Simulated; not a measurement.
Runs of the program on MoSe2. Symmetry: P6_3/mmc, No. 194, hexagonal system. Conventional cell: a = 3.288 Å, b = 3.288 Å, c = 12.900 Å, α = 90.00°, β = 90.00°, γ = 120.00°. Around Mo (site symmetry -6m2) lie 6 Se at 2.49 Å. Around Se (site symmetry 3m) lie 3 Mo at 2.49 Å.

```tsv
task	level	cell	cutoff (eV)	points for each segment of the path	gap on the mesh (eV)	pressure (GPa)	relaxed volume (Å³/atom)	largest force (eV/Å)
single point	PBE	as given	250	-	0.87	(a)	-	1.07
relaxation of cell and atoms	PBE+D3(BJ)	relaxed	420	-	0.85	0.0	19.74	-
band structure	PBE	as given	420	14	(b)	8.0	-	1.10
relaxation of cell and atoms	RPBE+D3(BJ)	relaxed	420	-	-	0.0	15.80	-
```

Alike in all rows: potentials or basis built-in PAW; no spin polarisation; k mesh 9 × 9 × 2; smearing fermi-dirac 0.05 eV.

Task: Fill in the values left out.

Result: (a) 7.8; (b) 0.89.

Caveats: odd divisions of the mesh miss points on the zone boundary, where band edges often lie, so the gap on the mesh can be too wide (some runs); the cell's inner coordinates are idealised or old, which leaves forces on the atoms (some runs); this functional lacks dispersion, which binds the layers, so the pressure and a relaxed spacing across them are unreliable (some runs); the plane-wave basis is chosen anew once the cell has moved, so the energies of steps on either side of that aren't comparable (some runs); the pressure holds a Pulay correction of +25.9 GPa for the finite cutoff (some runs); the cutoff lies under the one recommended for these potentials (some runs); the volume moved by over 15 % (some runs).

A k mesh can miss the band edges, and the runs leave out spin-orbit coupling on Mo, Se.

Wall times with 6 atoms in the input: PBE single point, 2.3 s; PBE band structure, 12 s; PBE+D3(BJ) cell relaxation, 18 s; RPBE+D3(BJ) cell relaxation, 23 s. They ran on 2 threads of AMD EPYC 7B13 (Zen 3). Launch command: `dft run input.yaml --threads 2 --pin off --max-ram 5120MiB --backend cpu --events-out ev --progress --plain --runs-dir out`. Each time covers all that its run computed. The hosts were shared, and the program was a development build.
